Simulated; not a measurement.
ScAs: pressure against volume scale

Periodic Kohn-Sham DFT of a crystal at fixed atoms, scaled to volume_scale times the given cell; pressure positive in compression, energy less spherical unpolarised free atoms, largest_vzz the field gradient of largest size among the nuclei. The results are calculated, by an electronic-structure code.

The cell before it is scaled or strained (space group Fm-3m, No. 225):
```
ScAs
1.0
      0.0000     2.7435     2.7435
      2.7435     0.0000     2.7435
      2.7435     2.7435     0.0000
Sc As
1 1
Direct
  0.00000 0.00000 0.00000
  0.50000 0.50000 0.50000
```

Settings of every row: method frozen-core PAW; functional PBE; relativity scalar; k mesh 10x10x10; filling fermi-dirac; smearing width 0.08 eV; wave cutoff 420 eV; paw set soft_2.

Atom start moment: 0 on all atoms.

| row | volume scale | V (Å³/atom) | pressure (GPa) |
| --- | --- | --- | --- |
| 1 | 0.9405 | 19.421 | 5.691 |
| 2 | 0.97 | 20.03 | 2.566 |
| 3 | 1 | 20.65 | ? |
| 4 | 1.03 | 21.269 | -2.528 |
| 5 | 1.06 | 21.889 | -4.557 |

Question: what pressure should row 3 give?

Worked fit of pressure. Take u = (V_r/V)^(2/3) − 1 with V_r = 20.649 Å³ an atom, which is twice the finite (Eulerian) strain; such expansions in the strain, on which the Birch-Murnaghan equation of state is built, carry the rest volume and the bulk modulus. The shown rows have u = 0.04172, 0.0205, -0.01953, -0.03813. Least squares give pressure = −0.1708 + 127.145 × u + 319.12 × u² GPa; a straight line predicts inner rows, each left out in turn, worse (root mean square 0.29 against 0.01 GPa). The rows lie off it by 0.002, -0.004, 0.004, -0.002. The pressure vanishes at u = 0.0013, or V = 20.61 Å³ an atom, and there the bulk modulus at fixed shape and fractions is B = −V dP/dV = (2/3)(1 + u) dP/du = 85.4 GPa. The withheld row has u = -3e-05, so the fit gives −0.1708 + 127.145 × (-3e-05) + 319.12 × (-3e-05)² = -0.175 GPa.

The calculation gave -0.171 GPa. The fit lies 0.004 GPa (2.3 % of the value, 0.039 % of the column's range) below it; its largest miss of a shown row is 0.004 GPa.

Timing: 5 timed runs behind this (inputs of 2 atoms) took 2.8 to 14 s of wall time each (median 2.9 s), on one thread (processor not recorded). The program was a development build.
